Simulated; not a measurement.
# ZrPbO3 (Pm-3m): reference runs

Reference runs on ZrPbO3: the cell as given and a disturbed copy.

All numbers are computed with an electronic-structure code; they aren't measurements. Logs are shortened: lines on timing, memory, paths and dates and some standing lists are left out, and cuts for length are marked.

### Step 1. Starting point

It takes space group Pm-3m (No. 221, cubic). Conventional cell: a = 4.209 Å, b = 4.209 Å, c = 4.209 Å, α = 90.00°, β = 90.00°, γ = 90.00°. Pb (site symmetry m-3m) is surrounded by 12 O at 2.98 Å. Zr (site symmetry m-3m) has 6 O at 2.10 Å as nearest neighbours. Around O (site symmetry 4/mmm) lie 2 Zr at 2.10 Å.

The cell is a database's computed one.

### Step 2. Single point, PBEsol

File input.yaml:

```yaml
crystal:
  lattice:
    - [4.208933, 0.0, 0.0]
    - [0.0, 4.208933, 0.0]
    - [0.0, 0.0, 4.208933]
  atoms:
    - { symbol: Pb, position: [0.5, 0.5, 0.5] }
    - { symbol: Zr, position: [0.0, 0.0, 0.0] }
    - { symbol: O, position: [0.0, 0.5, 0.0] }
    - { symbol: O, position: [0.0, 0.0, 0.5] }
    - { symbol: O, position: [0.5, 0.0, 0.0] }
hamiltonian:
  xc: pbesol
  pseudopotentials: { kind: paw }
kpoints:
  mp_grid: { grid: [6, 6, 6] }
scf:
  occupations: { method: fermi_dirac, width: 0.05 }
output:
  forces: true
  stress: true
  eigenvalues: true
```

Potentials or basis: built-in PAW.

Command:

```sh
dft run input.yaml --threads 2 --pin off --max-ram 5632MiB --backend cpu --events-out ev --progress --plain --runs-dir out
```

Output:

```text
Warning: RAYON_NUM_THREADS=2 ignored (pool sized by the plan → 2); use --threads N
Engine: dft, aarch64-unknown-linux-gnu
Pseudopotentials: kind: paw
Pseudopotential: Pb, paw, valence charge 14, recommended cutoff 420 eV (normal), Pb.paw
Pseudopotential: Zr, paw, valence charge 12, recommended cutoff 420 eV (normal), Zr.paw
Pseudopotential: O, paw, valence charge 6, recommended cutoff 420 eV (normal), O.paw
Functional definition: PBEsol
  exchange = pbesol_x
  correlation = pbesol_c
Crystal: 5 atoms, lattice volume = 74.562 Å³
Basis set: ecut = 420 eV, 1419 PW (Γ), exchange–correlation on 60×60×60 points (8 copies of the dense FFT grid, shifted against one another)
Bands: 27, of which v1, the nominal top of the filled ones, is band 22 counted from 1 (21 counted from 0)
Symmetry: 48 space group operations
Space group: Pm-3m (ITA 221), of the structure as read, at distance tolerance 4.2e-5 Å
k-points: 20 of 216
Non-local potential: Pb, projectors of the file, l = 0: 2, l = 1: 2, l = 2: 2, l = 3: 2
Non-local potential: Zr, projectors of the file, l = 0: 3, l = 1: 2, l = 2: 2, l = 3: 2
Non-local potential: O, projectors of the file, l = 0: 2, l = 1: 2, l = 2: 1
PAW form: soft (Blöchl's): semilocal exchange-correlation on the pseudo side does not see the compensation charge
PAW frozen core: Pb, regenerated for the run's functional, and the local potential with it (the file was generated under x = pbe(κ = 0.804, μ = 0.2195149727645171), c = pbe(β = 0.06672455060314922))
PAW frozen core: Zr, regenerated for the run's functional, and the local potential with it (the file was generated under x = pbe(κ = 0.804, μ = 0.2195149727645171), c = pbe(β = 0.06672455060314922))
PAW frozen core: O, regenerated for the run's functional, and the local potential with it (the file was generated under x = pbe(κ = 0.804, μ = 0.2195149727645171), c = pbe(β = 0.06672455060314922))
PAW one-centre angular grid: Pb, 590 points (default); XC on 64 Gauss nodes
PAW one-centre angular grid: Zr, 590 points (default); XC on 64 Gauss nodes
PAW one-centre angular grid: O, 110 points (default); XC on 64 Gauss nodes
Initial density: superposition of atomic densities (neutral atoms: chi_scale 0, normalization atom), corrected by the library's trained network
Initial wavefunctions: pseudopotential atomic-orbital guess
Functional: x = pbesol(κ = 0.804, μ = 0.12345679012345678), c = pbesol(β = 0.046)
SCF iter   1: F=—  HF=-17570.768742 eV  |F-HF|=—  |Δ(HF+E_count)|=         —  Δρ=1.68e-2  dr2=1.87e-1  ethr=1.77e-3  ⟨swp⟩=6.3  Hψ=2580  notcnv=0
preconditioner: auto → Resta (q_TF=auto, 2.499 Å⁻¹)  ε∞=4.3  [insulator: Δε(μ)=1.988 eV  Ē_g=15.410 eV  σ=0.050 eV  W_gap=1.00  n_scr=18 (ndim 8)  ℏωp=27.9 eV  f_vac=0.000  D(μ)=0.00/eV (n_scr^D=0)  ε∞_Penn≈4.3]
SCF iter   2: F=—  HF=-17570.729543 eV  |F-HF|=—  |Δ(HF+E_count)|=   3.92e-2  Δρ=4.03e-3  dr2=1.36e-2  ethr=4.25e-4  ⟨swp⟩=2.5  Hψ=925  notcnv=0  defer=16
SCF iter   3: F=—  HF=-17570.726804 eV  |F-HF|=—  |Δ(HF+E_count)|=   2.74e-3  Δρ=9.77e-4  dr2=4.82e-4  ethr=3.10e-5  ⟨swp⟩=2.0  Hψ=690  notcnv=0  defer=19
SCF iter   4: F=—  HF=-17570.726745 eV  |F-HF|=—  |Δ(HF+E_count)|=   5.90e-5  Δρ=7.93e-5  dr2=2.25e-6  ethr=1.10e-6  ⟨swp⟩=2.5  Hψ=827  notcnv=0  defer=19
SCF iter   5: F=—  HF=-17570.726758 eV  |F-HF|=—  |Δ(HF+E_count)|=   1.29e-5  Δρ=1.70e-5  dr2=1.84e-7  ethr=5.12e-9  ⟨swp⟩=2.0  Hψ=951  notcnv=0  defer=19
SCF iter   6: F=-17570.726758 eV  HF=-17570.726758 eV  |F-HF|=1.36e-9  |Δ(HF+E_count)|=   4.64e-8  Δρ=3.12e-6  dr2=5.48e-9  ethr=2.27e-10  ⟨swp⟩=8.8  Hψ=2218  notcnv=0
SCF 1 converged in 6 iterations: F = -17570.726758 eV  dr2 = 5.48e-9
SCF converged after 6 iterations
Free energy (F): -17570.726758 eV
Harris-Foulkes:  -17570.726758 eV  (|F-HF|=1.36e-9)
Internal energy: -17570.726758 eV  (E = F + TS)
E sigma→0 (E₀):  -17570.726758 eV
Fermi energy:    10.091681 eV
--- Per-component energies (eV) ---
  E_band       = -151.684071
  E_kinetic    = 1139.725907
  E_local      = -2564.205092  (includes V_loc(G=0)·N_el)
  E_nonlocal   = 573.665728
  E_hartree    = 908.978083
  E_xc         = -598.878528
  E_vxc        = -604.276072  (∫ρ·V_xc dr)
  E_paw        = -13606.717826  (= ΣΔE_a)
  E_vpaw       = -514.557636  (= ΣTr[D̂ρ^β])
  E_aug_tail   = 0.007362  (compensation charges beyond the density's cutoff)
  E_ewald      = -3423.636094
  E_core_change = 0.333701  (= ΣΔE_core)
  E_smearing   = -0.000000  (= −TS)
  E_closure    = 0.000000  (closes the sum)
  Σ components = -17570.726758   (vs F -17570.726758, Δ=0.00e0)
--- Forces (eV/Å), atoms counted from 1 ---
  atom   1  Pb     0.00000000    -0.00000000     0.00000000
  atom   2  Zr    -0.00000000    -0.00000000     0.00000000
  atom   3  O      0.00000000     0.00000000     0.00000000
  atom   4  O      0.00000000     0.00000000     0.00000000
  atom   5  O      0.00000000    -0.00000000     0.00000000
  max |Σ_I F_I| component: 1.39e-29 eV/Å
--- Stress (GPa, compression-positive) ---
       -7.408431       0.000000       0.000000
        0.000000      -7.408431       0.000000
        0.000000       0.000000      -7.408431
  P = ⅓ Tr σ = -7.4084 GPa (-74.084 kbar)
--- Band table (eV; the first three rows and the last of 20) ---
  k-point 0: bands = ["-38.0817", "-16.2563", "-16.2563", "-16.2563", "-7.6332", "-7.2846", "-7.2846", "-6.8234", "-6.8234", "-6.8234", "-6.6195", "-6.6195", "2.6138", "6.4747", "6.4747", "6.4747", "7.9929", "7.9929", "7.9929", "8.4892", "8.4892", "8.4892", "12.4984", "12.4984", "12.4984", "15.0723", "15.0723"]
  k-point 1: bands = ["-38.0810", "-16.3174", "-16.2549", "-16.2549", "-7.5341", "-7.2443", "-7.1690", "-6.8275", "-6.8275", "-6.8230", "-6.6614", "-6.5670", "2.4161", "6.5059", "6.5059", "6.5587", "7.8117", "7.8117", "7.9300", "7.9523", "8.4494", "8.4494", "12.5100", "12.9833", "12.9833", "13.8291", "14.9495"]
  k-point 2: bands = ["-38.0795", "-16.4345", "-16.2520", "-16.2520", "-7.4113", "-7.1377", "-6.9636", "-6.8356", "-6.8356", "-6.8222", "-6.7714", "-6.3325", "2.0785", "5.7497", "6.5403", "6.5403", "7.5076", "7.5076", "7.8102", "8.2346", "8.4496", "8.4496", "12.0825", "12.5336", "13.6934", "13.6934", "14.9575"]
  k-point 19: bands = ["-38.0732", "-16.4757", "-16.4757", "-16.4757", "-7.0169", "-7.0169", "-7.0169", "-6.7982", "-6.7982", "-5.9426", "-5.9426", "-5.9426", "2.8881", "4.5819", "4.5819", "4.5819", "5.1846", "5.1846", "5.4249", "8.9318", "8.9318", "8.9318", "14.3355", "14.3356", "14.3356", "15.8141", "15.8141"]
```

Wall time 1.3 s (2 threads of Arm Neoverse V2, shared host); peak memory 0.36 GiB.

What came out:

| Item | Value |
| --- | --- |
| Free energy | -17570.7268 eV |
| Pressure | -7.4 GPa |
| Band gap on the k mesh | 2.19 eV, indirect (least direct gap 2.34 eV) |

Levels at points of the mesh, in eV from the valence-band top:
```
              k point  band 18  band 19  band 20  band 21  band 22  band 23  band 24  band 25  band 26  band 27
   (0.00, 0.00, 0.00)    -0.96    -0.96    -0.46    -0.46    -0.46     3.55     3.55     3.55     6.12     6.12
  (0.00, 0.00, -0.50)    -1.55    -1.20    -0.49    -0.49    -0.14     2.19     3.59     4.85     4.85     6.30
 (0.00, -0.50, -0.50)    -1.99    -1.99    -1.67    -0.88     0.00     4.13     4.21     4.21     5.62     5.62
(-0.50, -0.50, -0.50)    -3.77    -3.53    -0.02    -0.02    -0.02     5.38     5.38     5.38     6.86     6.86
```

Caveat: the pressure holds a Pulay correction of +0.5 GPa for the finite cutoff; spin-orbit coupling is left out, which as a rule narrows the gap of such compounds by several tenths of an eV; the PAW data sets come from PBE, with cores solved anew for the run's functional, which leaves a small shift of forces and pressure. A k mesh can miss the band edges.

### Step 3. Single point, PBEsol (atoms moved at random, drawn with an rms of 0.05 Å)

File input.yaml:

```yaml
crystal:
  lattice:
    - [4.208933, 0.0, 0.0]
    - [0.0, 4.208933, 0.0]
    - [0.0, 0.0, 4.208933]
  atoms:
    - { symbol: Pb, position: [0.499385, 0.500419, 0.500842] }
    - { symbol: Zr, position: [-0.003534, 0.004621, 0.004654] }
    - { symbol: O, position: [-0.00804, 0.498802, 0.002456] }
    - { symbol: O, position: [0.010831, 0.009192, 0.489145] }
    - { symbol: O, position: [0.50011, 0.003217, 0.009099] }
hamiltonian:
  xc: pbesol
  pseudopotentials: { kind: paw }
kpoints:
  mp_grid: { grid: [6, 6, 6] }
scf:
  occupations: { method: fermi_dirac, width: 0.05 }
output:
  forces: true
  stress: true
  eigenvalues: true
```

Potentials or basis: built-in PAW.

Command:

```sh
dft run input.yaml --threads 2 --pin off --max-ram 5632MiB --backend cpu --events-out ev --progress --plain --runs-dir out
```

Wall time 9.2 s (2 threads of Arm Neoverse V2, shared host); peak memory 0.45 GiB.

The run converged. Its results:

| Property | Result |
| --- | --- |
| Free energy | -17570.6953 eV |
| Pressure | -7.1 GPa |
| Largest force | 0.801 eV/Å |
| Band gap on the k mesh | 2.19 eV, indirect (least direct gap 2.34 eV) |

Forces in eV/Å, atoms in the order of the input:
```
Pb  -0.055 -0.066 -0.086
Zr   0.098 -0.151 -0.348
O    0.022  0.320 -0.173
O   -0.025 -0.058  0.798
O   -0.039 -0.044 -0.191
```

Stress tensor (GPa, compression positive):
```
-7.16 -0.02 -0.01
-0.02 -7.20 -0.04
-0.01 -0.04 -6.82
```

Levels at points of the mesh, in eV from the valence-band top:
```csv
k point,band 18,band 19,band 20,band 21,band 22,band 23,band 24,band 25,band 26,band 27
"(0.00, 0.00, 0.00)",-0.98,-0.96,-0.50,-0.47,-0.46,3.56,3.58,3.60,6.10,6.11
"(0.00, 0.00, -0.50)",-1.55,-1.20,-0.49,-0.49,-0.14,2.19,3.61,4.83,4.85,6.30
"(0.00, -0.50, 0.00)",-1.55,-1.19,-0.52,-0.49,-0.15,2.19,3.65,4.84,4.86,6.30
"(0.00, -0.50, -0.50)",-2.00,-1.97,-1.68,-0.87,-0.02,4.13,4.20,4.20,5.64,5.64
"(-0.50, 0.00, 0.00)",-1.55,-1.20,-0.51,-0.50,-0.15,2.19,3.63,4.85,4.86,6.30
"(-0.50, 0.00, -0.50)",-1.99,-1.97,-1.68,-0.87,0.00,4.11,4.19,4.20,5.63,5.67
"(-0.50, -0.50, 0.00)",-1.95,-1.93,-1.67,-0.86,0.00,4.12,4.15,4.18,5.67,5.70
"(-0.50, -0.50, -0.50)",-3.76,-3.52,-0.03,-0.02,-0.02,5.36,5.37,5.38,6.85,6.87
```

Caveat: the pressure holds a Pulay correction of +0.5 GPa for the finite cutoff; spin-orbit coupling is left out, which as a rule narrows the gap of such compounds by several tenths of an eV; the PAW data sets come from PBE, with cores solved anew for the run's functional, which leaves a small shift of forces and pressure.
